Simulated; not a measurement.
**Zr3N4: which input changes reach the field gradients?**

Cell: a COD entry, taken as it stands.

Space group I-43d (No. 220); a = 6.7400 Å.

```csv
site,Wyckoff,site symmetry,x,y,z
Zr,12a,-4..,0.3750,0.0000,0.2500
N,16c,.3.,0.0630,0.0630,0.0630
```

One atom of each set is listed; the run and its k-mesh use a cell of 14 atoms with edges of 5.84, 5.84, 5.84 Å.

Reference run. Computed with an electronic-structure code: DFT, PBE, plane waves and PAW, scalar-relativistic, 420 eV cutoff, Γ-centred 6×6×6 k-points, Fermi–Dirac smearing 0.02 eV.

It gives V_zz (10²¹ V/m²) Zr 14.01 (η 0.00), N 0.89 (η 0.00). Each of these runs changes the input as listed (caps on SCF iterations aside):

A. hamiltonian.xc: pbe → lda; scf.algorithm: not typed → density_mixing
B. scf.convergence.dr2_threshold: not typed → 1e-16

Q: How does each run end, and how far do the gradients move?

A: 

```
run   Zr V_zz (η)   N V_zz (η)  largest change of a gradient tensor, all atoms                           note
  A  14.25 (0.00)  0.86 (0.00)                                            0.24  converged; another functional
  B  14.01 (0.00)  0.89 (0.00)                                            0.00                      converged
```

Run A moves them most, on Zr (V_zz from 14.01 to 14.25); against its own size the tensor moves most on N among sites above 0.3 (by 0.02, V_zz from 0.89 to 0.86). Run B holds an SCF threshold far outside the usual range, which doesn't reach the result here.

In run A the shift comes from hamiltonian.xc: the other keys steer the path to self-consistency or leave the density as it is.

On the reference run: The calculated pressure of 8 GPa (PBE) comes partly from the unrelaxed atoms: it is 4.2 GPa once they are relaxed in the same cell. The largest force is 0.3 eV/Å, so the atoms aren't at the calculated equilibrium and relaxing them would move these values. Without spin–orbit coupling (the program notes it for Zr) the gradients can shift by some per cent, and by up to a factor of two, as the program warns. With a gap of 0.7 eV on this mesh, small gradients can still move by 0.1 × 10²¹ V/m² or more as the k-mesh gets denser.

Run times: 4 timed runs behind this (inputs of 14 atoms) took 6.8 to 18 s of wall time each, on 4 threads of Intel Xeon Platinum 8259CL (Skylake/Cascade Lake). Launch command: `dft run input.yaml --threads 4 --pin off --max-ram 8192MiB --backend cpu --events-out ev --progress --plain --runs-dir out`. The hosts were shared with other jobs. The program was a development build.
